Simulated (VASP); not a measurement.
# Find the fault: PbO, energy to pull the layers apart

PbO, P4/nmm (no. 129), 4 atoms in the cell. rev-vdW-DF2; PAW potentials Pb_d, O (PBE set).

The run ends normally, but its results are wrong: stress along the normal -5.184 in place of 0.588 GPa; separation energy at the given spacing 39.69 in place of 16.63 meV/Å².

The input:

INCAR:
```
SYSTEM = PbO
  PREC = Accurate
  ENCUT = 520
  EDIFF = 1E-7
  ISMEAR = 0
  SIGMA = 0.02
  LREAL = .FALSE.
  LASPH = .TRUE.
  GGA_COMPAT = .FALSE.
  ALGO = Normal
  NELM = 150
  ISIF = 2
  LWAVE = .FALSE.
  LCHARG = .FALSE.
  GGA = MK
  PARAM1 = 0.1234568
  PARAM2 = 0.7114
  ZAB_VDW = -1.8867
  LUSE_VDW = .TRUE.
  AGGAC = 1.0
  KPAR = 4
```

KPOINTS.step1:
```
Automatic mesh
0
Gamma
  4 4 4
  0 0 0
```

KPOINTS.step2:
```
Automatic mesh
0
Gamma
  4 4 2
  0 0 0
```

POSCAR.step1:
```
PbO
1.0
    3.9900000000      0.0000000000      0.0000000000
    0.0000000000      3.9900000000      0.0000000000
    0.0000000000      0.0000000000      5.0100000000
Pb O
2 2
Direct
    0.5000000000      0.0000000000      0.7600000000
    0.0000000000      0.5000000000      0.2400000000
    0.5000000000      0.5000000000      0.0000000000
    0.0000000000      0.0000000000      0.0000000000
```

POSCAR.step2:
```
PbO
1.0
    3.9900000000      0.0000000000      0.0000000000
    0.0000000000      3.9900000000      0.0000000000
    0.0000000000      0.0000000000     13.0100000000
Pb O
2 2
Direct
    0.5000000000      0.0000000000      0.9075787860
    0.0000000000      0.5000000000      0.0924212140
    0.5000000000      0.5000000000      0.0000000000
    0.0000000000      0.0000000000      0.0000000000
```

Commands (each step's output is kept before the next begins):
```
cat potpaw_PBE.64/Pb_d/POTCAR potpaw_PBE.64/O/POTCAR > POTCAR
cp KPOINTS.step1 KPOINTS
cp POSCAR.step1 POSCAR
mpirun -np 4 vasp_std > vasp.out
rm WAVECAR CHG
cp KPOINTS.step2 KPOINTS
cp POSCAR.step2 POSCAR
mpirun -np 4 vasp_std > vasp.out
```

## Answer

Cause: semilocal correlation left on beside the nonlocal term. The van der Waals functional takes its semilocal correlation from the LDA. With AGGAC = 1 the GGA's correlation is counted too.

Changes that mend it:
```
(all steps)
- AGGAC = 1.0
+ AGGAC = 0.0
```

The working inputs serve as the yardstick here. Their own meshes and cutoffs needn't be converged.

Run times: 3 timed runs behind this (inputs of 4 atoms) took 3 min to 2.5 h of wall time each, on 4 MPI ranks of Intel Xeon 6975P-C (Granite Rapids). Among them: rev-vdW-DF2 relaxation, 2.5 h. The hosts were shared, so the times are rough.
